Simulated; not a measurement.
# Ti2O: equation of state with PBE

The system is Ti2O.

```xyz
3
Lattice="2.9194 0.0000 0.0000 -1.4597 2.5283 0.0000 0.0000 0.0000 4.7130" Properties=species:S:1:pos:R:3 pbc="T T T"
Ti    0.0000    1.6855    3.3993
Ti    1.4597    0.8428    1.3137
O     0.0000    0.0000    0.0000
```

- Program: an electronic-structure code
- Task: equation of state
- Functional: PBE
- Potentials or basis: all-electron LAPW, scalar-relativistic
- Basis error allowed: 0.001 eV/atom
- k mesh: 10 × 10 × 6
- Occupations: fermi-dirac, width 0.05 eV
- Spin: no spin polarisation

```json
{
  "Equilibrium volume": "12.29 Å³/atom (rough: see the caveat)",
  "Bulk modulus at fixed shape and positions": "181 GPa (rough)"
}
```

Energy against volume, from the lowest point:
| volume (Å³/atom) | energy (meV/atom) |
| --- | --- |
| 10.900 | 109.30 |
| 11.132 | 73.10 |
| 11.364 | 45.05 |
| 11.596 | 24.38 |
| 11.828 | 10.42 |
| 12.059 | 2.49 |
| 12.291 | 0.00 |

All runs of the series together: 110 s on 2 threads of Arm Neoverse V1, with other jobs on the host.

Caveat: the minimum lies near or beyond the end of the volumes run; the cell was scaled at fixed shape and fractional positions, which overstates the stiffness of a crystal with free parameters, most of all of layers and chains.
